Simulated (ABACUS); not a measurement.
In2Au under changes of volume

One of the cells (22.907 Å³/atom); the others are scaled copies at fixed shape and fractional positions:

```
Au In
1.0
     0.00000    3.25100    3.25100
     3.25100    0.00000    3.25100
     3.25100    3.25100    0.00000
Au In
1 2
Direct
  0.00000 0.00000 0.00000
  0.75000 0.75000 0.75000
  0.25000 0.25000 0.25000
```

* Program: ABACUS 3.10.1
* Functional: PBEsol
* Potentials or basis: PseudoDojo NC SR 0.4.1 PBEsol standard
* Cutoff: 1034 eV
* Density cutoff: 4136 eV
* Basis: plane waves
* k mesh: 7 × 7 × 7
* Occupations: fermi-dirac, width 0.05 eV
* Spin: no spin polarisation

```tsv
volume (Å³/atom)	energy over the lowest point (meV/atom)	pressure (GPa)
21.532	?	?
21.990	20.92	5.0
22.448	9.50	3.2
22.907	2.88	1.7
23.365	0.00	0.4
23.823	0.38	-0.8
24.281	3.95	-1.9
```

Q: What does the run at 21.532 Å³/atom give?

A: Energy over the lowest point 37.92 meV/atom; pressure 7.1 GPa.

Worked out: A Birch-Murnaghan fit of order 3 (a polynomial in V^(-2/3)) to the other rows has its minimum at 23.52 Å³/atom with B0 = V·E''(V) = 58 GPa and B' = 6.6. It gives 37.41 meV/atom at 21.532 Å³/atom, against the run's 37.92, and -dE/dV = 6.8 GPa, against 7.1.

Energies are extrapolated to zero smearing.

Run times: 7 timed runs behind this (PBEsol equation of state; inputs of 3 atoms) took 13 to 19 s of wall time each (median 16 s), on 4 MPI ranks of Intel Xeon Platinum 8259CL (Skylake/Cascade Lake). Launch command: `OMP_NUM_THREADS=1 mpirun -np 4 abacus > log`. The hosts were shared with other jobs, which can slow a run.
